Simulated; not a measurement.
Input and command of a calculation (plane waves; scalar-relativistic PAW potentials unless the input names others):

```yaml
crystal:
  lattice:
    - [4.5685872338, 0.0, 0.0]
    - [0.0, 4.5685872338, 0.0]
    - [0.0, 0.0, 4.5685872338]
  atoms:
    - { symbol: Na, position: [0.0, 0.5, 0.5] }
    - { symbol: Na, position: [0.5, 0.0, 0.5] }
    - { symbol: Na, position: [0.5, 0.5, 0.0] }
    - { symbol: Cl, position: [0.0, 0.0, 0.0] }
    - { symbol: O, position: [0.5, 0.5, 0.5] }
basis:
  ecutwfc: 420
kpoints:
  mp_grid: { grid: [6, 6, 6] }
hamiltonian:
  xc: b3-lyp
scf:
  occupations: { method: gaussian, width: 0.02 }
  max_iter: 100
output:
  forces: true
  eigenvalues: true
  stress: true
relax:
  adjacent_minimum: "off"
  f_tol: 0.005
  max_steps: 80
  cell: { stress_tol: 0.05 }
```

```bash
dft run input.yaml --threads 2 --pin off --max-ram 5120MiB --backend cpu --events-out ev --progress --plain --runs-dir out
```

Q: What will the program do with this input?

A: The program refuses it, because of an unknown functional (hamiltonian.xc: "pbe" → "b3-lyp"; the functional meant is spelt b3lyp). With the sound run's settings it is accepted.

Abridged log:
```
Error: YAML parse error: error: line 17 column 7: hamiltonian.xc: unknown variant `b3-lyp`, expected one of `lda`, `lda-pw`, `pw92`, `pbe`, `pbesol`, `rpbe`, `revpbe`, `blyp`, `pbe0`, `revpbe0`, `b3lyp`, `b3lyp5`, `hse06`, `wpbeh`, `hiss`, `lc_wpbe`, `cam_b3lyp`, `hf`, `r2scan`, `r2scanh`, `r2scan0`, `r2scan50`
  --> <input>:17:7
   |
15 |   mp_grid: { grid: [6, 6, 6] }
16 | hamiltonian:
17 |   xc: b3-lyp
   |       ^ hamiltonian.xc: unknown variant `b3-lyp`, expected one of `lda`, `lda-pw`, `pw92`, `pbe`, `pbesol`, `rpbe`, `revpbe`, `blyp`, `pbe0`, `revpbe0`, `b3lyp`, `b3lyp5`, `hse06`, `wpbeh`, `hiss`, `lc_wpbe`, `cam_b3lyp`, `hf`, `r2scan`, `r2scanh`, `r2scan0`, `r2scan50`
18 | scf:
19 |   occupations: { method: gaussian, width: 0.02 }
   |
```